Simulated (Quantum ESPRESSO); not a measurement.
# BiClO in Quantum ESPRESSO: the effect of functional

Crystal: BiClO.

```
CELL_PARAMETERS angstrom
3.88551 0.00000 0.00000
0.00000 3.88551 0.00000
0.00000 0.00000 7.34890
ATOMIC_POSITIONS crystal
Bi 0.00000 0.50000 0.67096
Bi 0.50000 0.00000 0.32904
Cl 0.50000 0.00000 0.85280
Cl 0.00000 0.50000 0.14720
O 0.50000 0.50000 0.50000
O 0.00000 0.00000 0.50000
```

Alike in all runs:

| Item | Value |
| --- | --- |
| Program | Quantum ESPRESSO 7.5 |
| Task | dielectric tensor |
| Cutoff | 1143 eV |
| Density cutoff | 4572 eV |
| k mesh | 4 × 4 × 2, shifted |
| Occupations | fermi-dirac, width 0.05 eV |
| Spin | no spin polarisation |

```csv
functional,potentials or basis,pressure (GPa),largest force (eV/Å),dielectric constant (mean)
LDA,PseudoDojo 0.4.1 SR LDA standard,-2.8,0.11,6.26
PBEsol,PseudoDojo 0.4.1 SR PBEsol standard,0.2,0.19,6.20
WC,PseudoDojo 0.4.1 SR PBE standard,?,?,?
BLYP,PseudoDojo 0.4.1 SR PBE standard,9.2,0.68,5.94
AM05,PseudoDojo 0.4.1 SR PBE standard,1.1,0.16,6.17
```

Question: What does the run with functional WC give?

Answer: Pressure 0.6 GPa; largest force 0.25 eV/Å; dielectric constant 6.23 mean.

Caveats: the potentials were made for another functional, which shifts forces and pressure (some runs); the cell is more than 3 GPa from zero pressure, which shifts response properties (some runs).

Cost: 5 timed runs behind this (inputs of 6 atoms) took 13 to 15 min of wall time each (median 14 min), on one thread of Intel Xeon at 2.5 GHz (Skylake/Cascade Lake). The hosts were shared with other jobs, which can slow a run.
